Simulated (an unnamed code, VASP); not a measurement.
**CuO in VASP and in the unnamed code**

File INCAR:

```
PREC = Accurate
ENCUT = 520
EDIFF = 1E-7
ISMEAR = -1
SIGMA = 0.05
LREAL = F
LASPH = T
NELM = 60
ALGO = Normal
ISIF = 2
LWAVE = F
LCHARG = F
GGA = B5
ALDAX = 1.0
AGGAX = 1.0
AGGAC = 1.0
ALDAC = 0.0
NBANDS = 25
```

KPOINTS

```
Automatic mesh
0
Gamma
  6 6 3
```

The input POSCAR:

```
CuO
1.0
    2.3446497600     -1.7133998200      0.0000000000
    2.3446497600      1.7133998200      0.0000000000
   -0.8605499100      0.0000000000      5.0594394800
Cu O
2 2
Direct
    0.0032000000      0.4968000000      0.0000000000
    0.4968000000      0.0032000000      0.5000000000
    0.5714000000      0.4056000000      0.2537000000
    0.4056000000      0.5714000000      0.7537000000
```

input.yaml

```yaml
crystal:
  lattice:
    - [2.34464976, -1.71339982, 0.0]
    - [2.34464976, 1.71339982, 0.0]
    - [-0.86054991, 0.0, 5.05943948]
  atoms:
    - { symbol: Cu, position: [0.0032, 0.4968, 0.0] }
    - { symbol: Cu, position: [0.4968, 0.0032, 0.5] }
    - { symbol: O, position: [0.5714, 0.4056, 0.2537] }
    - { symbol: O, position: [0.4056, 0.5714, 0.7537] }
hamiltonian:
  xc: blyp
  pseudopotentials: { kind: paw }
kpoints:
  mp_grid: { grid: [6, 6, 3] }
  band_path:
    path:
      - [[0.0, 0.0, 0.0], [-0.5, -0.5, 0.0], [-0.5249461988, -0.5249461988, 0.3256423996], [-0.5, -0.5, 0.5], [-0.6336779992, -0.3663220008, 0.5]]
      - [[-0.3663220008, 0.3663220008, 0.5], [0.0, 0.0, 0.5], [-0.4750538012, -0.4750538012, 0.6743576004]]
      - [[-0.5, -0.5, 0.0], [-0.612631459, -0.387368541, 0.0]]
      - [[-0.387368541, 0.387368541, 0.0], [0.0, 0.0, 0.0], [-0.5, 0.0, 0.0]]
      - [[-0.5, 0.0, 0.5], [0.0, 0.0, 0.0]]
    npoints: 14
scf:
  occupations: { method: fermi_dirac, width: 0.05 }
  n_extra_bands: 10
output:
  forces: true
  stress: true
  eigenvalues: true
  fatbands: false
  write_density: true
  write_potential: true
  elf: true
  volumetric_format: npy
```

Alike in both runs: functional BLYP; k mesh 6 × 6 × 3; occupations fermi-dirac, width 0.05 eV; no spin polarisation.

|  | VASP | unnamed code |
| --- | --- | --- |
| version | VASP 6.6.1 | unnamed code |
| potentials or method | VASP PAW PBE potentials, release 64 (Cu, O) | unnamed-code PAW |
| plane-wave cutoff (eV) | 520 | 420 |
| valence electrons in the cell | 34 | 50 |
| task | single point | band structure |

VASP gave:

| Property | Result |
| --- | --- |
| gap on the k mesh at the Fermi level (eV) | none |
| pressure (GPa) | 13.3 |
| largest component of the traceless stress (GPa) | 2.00 |
| rms of the force components (eV/Å) | 0.446 |

Question: Estimate the unnamed code's values.

Answer: gap on the k mesh at the Fermi level (eV): none; pressure (GPa): 12.5; largest component of the traceless stress (GPa): 1.88; rms of the force components (eV/Å): 0.427.

Atom by atom the forces differ by 0.032 eV/Å (rms over components). A gap of «none» marks a metal or a gap that the smearing closes. The two sets of potentials don't hold the same shells in valence.

Caveats: the k mesh is coarse (spacing up to 0.41 Å⁻¹), so the values aren't converged; the run has no spin polarisation; semilocal functionals often make such compounds metallic where correlation or magnetic order opens a gap, which also shifts bond lengths; the PAW data sets were made with another functional, which shifts forces and pressure a little (VASP); the pressure holds a Pulay correction of +0.9 GPa for the finite cutoff (unnamed code); the PAW data sets come from PBE, with cores solved anew for the run's functional, which leaves a small shift of forces and pressure (unnamed code).

How long it took:

|  | VASP | unnamed code |
| --- | --- | --- |
| wall time | not given | 8.4 s |
| run on | 1 core | 2 threads |
| processor | Intel Xeon Platinum 8488C (Sapphire Rapids) | Arm Neoverse V1 |
| launch command | `mpirun -np 1 vasp_std > vasp.out` | `dft run input.yaml --threads 2 --pin off --max-ram 5632MiB --backend cpu --events-out ev --progress --plain --runs-dir out` |

Each time is that of a single run on a host shared with other jobs, which can slow it. A run may also have computed things that aren't shown. The unnamed code was a development build. These times show the scale of the cost.
